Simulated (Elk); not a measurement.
YbN: near-edge spectrum at the N K edge

```xyz
2
Lattice="0.0000 2.3926 2.3926 2.3926 0.0000 2.3926 2.3926 2.3926 0.0000" Properties=species:S:1:pos:R:3 pbc="T T T"
Yb    0.0000    0.0000    0.0000
N     2.3926    2.3926    2.3926
```

Atom numbers follow the list: Yb1, N2.

The conventional cell has a = 4.785 Å, b = 4.785 Å, c = 4.785 Å, α = 90.00°, β = 90.00°, γ = 90.00°. Around Yb (atom 1) lie 6 N at 2.39 Å. N (atom 2) is surrounded by 6 Yb at 2.39 Å.

The cell comes from COD entry 9008771, which wasn't checked; take it as a given geometry.

Where the f shell is localised, expect the real compound to differ from this run without U.

Spin–orbit coupling is left out, though it moves levels of the heavy atoms by tenths of an eV or more.

All numbers below come from Elk 11.2.3 with local patches, DFT, PBE, all-electron APW+lo, Dirac cores, scalar-relativistic bands.

Sampling and basis: a Γ-centred 12×12×12 k mesh, Fermi–Dirac smearing of 0.272 eV, R·Kmax = 8 on the mean sphere radius, lmax = 10, no spin polarisation; no run of a second program bears this one out, and levels, gaps and moments can depend on Elk's basis and start.

The N 1s shell is put among the bands by a local orbital, and Im ε is summed over dipole transitions between independent particles: no core hole and no many-body shifts, Lorentzian width 0.27 eV, then smoothed by a Gaussian of σ = 0.45 eV. The mean is that of the xx, yy and zz components. Energies count from the threshold (the core level to the lowest empty state), 375 eV on the Kohn–Sham scale; measured edges lie higher. Heights depend on the basis, and the smearing of the occupations adds weight just under the threshold. Peak positions grow less certain, by 1 to 2 eV, past some 12 eV over an onset, and fine ripples come from the finite k mesh.

Task: Where do the distinct peaks (prominence of 5 units or more within the range shown) of the orientation-averaged spectrum lie (height, with the largest as 100)?

Result: 0.0 eV (28), 7.0 eV (74), 11.9 eV (100).

Task: Tabulate the spectrum, scaled to 100 at the maximum of the mean.

Result: 
| E − threshold (eV) | mean |
| --- | --- |
| -1.4 | 6 |
| -0.5 | 23 |
| 0.5 | 23 |
| 1.4 | 11 |
| 2.4 | 14 |
| 3.3 | 22 |
| 4.3 | 32 |
| 5.3 | 42 |
| 6.2 | 62 |
| 7.2 | 72 |
| 8.1 | 54 |
| 9.1 | 44 |
| 10.0 | 44 |
| 11.0 | 72 |
| 11.9 | 100 |
| 12.9 | 74 |
| 13.8 | 43 |
| 14.8 | 23 |
| 15.7 | 23 |
| 16.7 | 29 |
| 17.6 | 34 |

Timing: the Elk run behind this (2 atoms in its input) took 1.8 min on one thread (processor not recorded). Command: `OMP_NUM_THREADS=1 elk`.
